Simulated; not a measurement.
Wanted: the native input for a run.

```yaml
Task: relaxation of cell and atoms
Functional: PBEsol
Dispersion: D3(BJ)
Potentials_or_basis: built-in PAW
Cutoff: "420 eV (not typed: the program's choice for these potentials)"
k_mesh: 8 × 8 × 4
Occupations: fermi-dirac, width 0.05 eV
Spin: no spin polarisation
```

Crystal: GaAs.

```
As Ga
1.0
     3.99359    0.00000    0.00000
    -1.99680    3.45855    0.00000
     0.00000    0.00000    6.58611
As Ga
2 2
Direct
  0.66667 0.33333 0.87402
  0.33333 0.66667 0.37402
  0.66667 0.33333 0.49998
  0.33333 0.66667 0.99998
```

Measurements of this composition are mostly on another form, of space group No. 216.

The input as run:

input.yaml

```yaml
crystal:
  lattice:
    - [3.9935904432, 0.0, 0.0]
    - [-1.9967952216, 3.4585507761, 0.0]
    - [0.0, 0.0, 6.58610919]
  atoms:
    - { symbol: As, position: [0.6666666667, 0.3333333333, 0.8740159] }
    - { symbol: As, position: [0.3333333333, 0.6666666667, 0.3740159] }
    - { symbol: Ga, position: [0.6666666667, 0.3333333333, 0.4999841] }
    - { symbol: Ga, position: [0.3333333333, 0.6666666667, 0.9999841] }
hamiltonian:
  xc: pbesol
  pseudopotentials: { kind: paw }
  dispersion: d3bj
kpoints:
  mp_grid: { grid: [8, 8, 4] }
scf:
  occupations: { method: fermi_dirac, width: 0.05 }
output:
  forces: true
  stress: true
  write_density: true
  write_potential: true
  elf: true
  volumetric_format: npy
relax:
  f_tol: 0.01
  max_steps: 40
  cell: { stress_tol: 0.05 }
```

Potentials or basis: built-in PAW.

The run is started by

```console
$ dft run input.yaml --threads 2 --pin off --max-ram 5632MiB --backend cpu --events-out ev --progress --plain --runs-dir out
```

It gave:

```json
{
 "Relaxed volume": "21.96 Å³/atom",
 "Relaxed cell": "a = 3.947 Å, b = 3.947 Å, c = 6.509 Å, α = 90.00°, β = 90.00°, γ = 120.00°",
 "Space group after relaxing (to 0.05 Å)": "P6_3mc (No. 186)",
 "Energy gained by relaxing": "6.0 meV/atom",
 "Ionic steps": "4",
 "Pressure after relaxing": "0.0 GPa",
 "Band gap on the k mesh": "0.66 eV, direct"
}
```

Caveat: the plane-wave basis is chosen anew once the cell has moved, so the energies of steps on either side of that aren't comparable; the PAW data sets come from PBE, with cores solved anew for the run's functional, which leaves a small shift of forces and pressure.

Run time: 51 s on 2 threads of Intel(R) Xeon(R) Processor @ 2.50GHz (Skylake/Cascade Lake), with other jobs on the host, peak memory 0.43 GiB.
